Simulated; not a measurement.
## Structure relaxation of Ta₅Ga₃

Level of theory: DFT PBE, scalar-relativistic, plane waves, PAW.

The start is a database structure of Ta₅Ga₃, space group P6_3/mcm (No. 193).

The final relaxation ran on this input, with the default PAW datasets:

```yaml
crystal:
  lattice:
    - [7.7303639393, 0.0, 0.0]
    - [-3.8651819696, 6.6946915519, 0.0]
    - [0.0, 0.0, 5.27876639]
  atoms:
    - { symbol: Ta, position: [0.3333333333, 0.6666666667, 0.0] }
    - { symbol: Ta, position: [0.6666666667, 0.3333333333, 0.5] }
    - { symbol: Ta, position: [0.6666666667, 0.3333333333, 0.0] }
    - { symbol: Ta, position: [0.3333333333, 0.6666666667, 0.5] }
    - { symbol: Ta, position: [0.2464598887, 0.0, 0.25] }
    - { symbol: Ta, position: [0.2464598887, 0.2464598887, 0.75] }
    - { symbol: Ta, position: [0.0, 0.2464598887, 0.25] }
    - { symbol: Ta, position: [0.7535401113, 0.0, 0.75] }
    - { symbol: Ta, position: [0.7535401113, 0.7535401113, 0.25] }
    - { symbol: Ta, position: [0.0, 0.7535401113, 0.75] }
    - { symbol: Ga, position: [0.605599427, 0.0, 0.25] }
    - { symbol: Ga, position: [0.605599427, 0.605599427, 0.75] }
    - { symbol: Ga, position: [0.0, 0.605599427, 0.25] }
    - { symbol: Ga, position: [0.394400573, 0.0, 0.75] }
    - { symbol: Ga, position: [0.394400573, 0.394400573, 0.25] }
    - { symbol: Ga, position: [0.0, 0.394400573, 0.75] }
basis:
  ecutwfc: 420
kpoints:
  mp_grid: { grid: [6, 6, 8] }
hamiltonian:
  xc: pbe
scf:
  occupations: { method: gaussian, width: 0.1 }
output:
  forces: true
  stress: true
  eigenvalues: true
relax:
  adjacent_minimum: "off"
  f_tol: 0.01
  max_steps: 80
  cell: { stress_tol: 0.05 }
```

Launched as:

```bash
dft run input.yaml --threads 1 --pin off --max-ram 2560MiB --backend cpu --events-out ev --progress --plain --runs-dir out
```

Time: 6.3 min on 1 thread of Arm Neoverse V1, on a shared host, peak memory 1.1 GiB.

End of the output:

```
SCF converged after 8 iterations
Free energy (F): -122023.404375 eV
Harris-Foulkes:  -122023.404375 eV  (|F-HF|=4.37e-11)
Internal energy: -122023.338599 eV  (E = F + TS)
E sigma→0 (E₀):  -122023.371487 eV
Entropy (-TS):   -0.065776 eV (-4.111 meV/atom)
Fermi energy:    16.699404 eV
--- Per-component energies (eV) ---
  E_band       = -1025.375844
  E_kinetic    = 4356.710878
  E_local      = -16138.631897  (includes V_loc(G=0)·N_el)
  E_nonlocal   = 2671.877218
  E_hartree    = 7023.606110
  E_xc         = -2607.539778
  E_vxc        = -2399.586367  (∫ρ·V_xc dr)
  E_paw        = -95878.763901  (= ΣΔE_a)
  E_vpaw       = -3562.958808  (= ΣTr[D̂ρ^β])
  E_aug_tail   = 0.000914  (compensation charges beyond the density's cutoff)
  E_ewald      = -21450.598143
  E_smearing   = -0.065776  (= −TS)
  E_closure    =  0.000000  (closes the sum)
  Σ components = -122023.404375   (vs F -122023.404375, Δ=0.00e0)
--- Forces (eV/Å), atoms counted from 1 ---
  atom   1  Ta     0.00000000     0.00000000     0.00000000
  atom   2  Ta     0.00000000     0.00000000     0.00000000
  atom   3  Ta     0.00000000     0.00000000     0.00000000
  atom   4  Ta     0.00000000     0.00000000     0.00000000
  atom   5  Ta     0.00041532     0.00000000     0.00000000
  atom   6  Ta     0.00020766     0.00035968     0.00000000
  atom   7  Ta    -0.00020766     0.00035968     0.00000000
  atom   8  Ta    -0.00041532     0.00000000     0.00000000
  atom   9  Ta    -0.00020766    -0.00035968     0.00000000
  atom  10  Ta     0.00020766    -0.00035968     0.00000000
  atom  11  Ga     0.00539963     0.00000000     0.00000000
  atom  12  Ga     0.00269982     0.00467622     0.00000000
  atom  13  Ga    -0.00269982     0.00467622     0.00000000
  atom  14  Ga    -0.00539963     0.00000000     0.00000000
  atom  15  Ga    -0.00269982    -0.00467622     0.00000000
  atom  16  Ga     0.00269982    -0.00467622     0.00000000
  max |Σ_I F_I| component: 1.47e-17 eV/Å
--- Stress (GPa, compression-positive) ---
       -0.021419       0.000000       0.000000
        0.000000      -0.021419       0.000000
        0.000000       0.000000      -0.011261
  P = ⅓ Tr σ = -0.0180 GPa (-0.180 kbar)
--- Relaxed structure (3 steps of the walk, 2 accepted, 1 SCFs on fresh bases) ---
  F+E_penalty+E_count = -122023.40437514 eV   max|allowed force component| = 5.400e-3 eV/Å   (the final SCF, on the basis selected at the relaxed cell)
  cell:  # Å, volume = 273.4327 Å³
    - [7.730503, 0.000000, 0.0]
    - [-3.865252, 6.694812, 0.0]
    - [0.0, 0.0, 5.283287]
  atoms:
    - { symbol: Ta, position: [0.333333, 0.666667, 0.000000] }
    - { symbol: Ta, position: [0.666667, 0.333333, 0.500000] }
    - { symbol: Ta, position: [0.666667, 0.333333, 0.000000] }
    - { symbol: Ta, position: [0.333333, 0.666667, 0.500000] }
    - { symbol: Ta, position: [0.246840, 0.000000, 0.250000] }
    - { symbol: Ta, position: [0.246840, 0.246840, 0.75] }
    - { symbol: Ta, position: [0.000000, 0.246840, 0.250000] }
    - { symbol: Ta, position: [0.753160, 0.000000, 0.75] }
    - { symbol: Ta, position: [0.753160, 0.753160, 0.250000] }
    - { symbol: Ta, position: [0.000000, 0.753160, 0.75] }
    - { symbol: Ga, position: [0.605745, 0.000000, 0.250000] }
    - { symbol: Ga, position: [0.605745, 0.605745, 0.75] }
    - { symbol: Ga, position: [0.0, 0.605745, 0.250000] }
    - { symbol: Ga, position: [0.394255, 0.000000, 0.75] }
    - { symbol: Ga, position: [0.394255, 0.394255, 0.250000] }
    - { symbol: Ga, position: [0.000000, 0.394255, 0.75] }
```

Total energies depend on the potentials used, so only differences within one code and one set of settings carry meaning.

The result has space group P6_3/mcm (No. 193). Around Ta on Wyckoff site d (4 atoms of the primitive cell) lie 2 Ta at 2.64 Å, 6 Ga at 2.72 Å and 6 Ta at 3.25 Å; Ta on Wyckoff site g (6 atoms of the primitive cell) is coordinated by 5 Ga at 2.67–2.88 Å and 10 Ta at 3.25–3.31 Å; around Ga lie 9 Ta at 2.67–2.88 Å and 2 Ga at 3.11 Å.

Against the elements it lies at -0.17 eV/atom. Energies over the elements count from the elements' standard structures at the same level, with no empirical corrections.

The k mesh leaves about 4 meV/atom of noise in metals. Spin–orbit coupling is left out.

Symmetry constrained the relaxation, so the result can be a saddle point.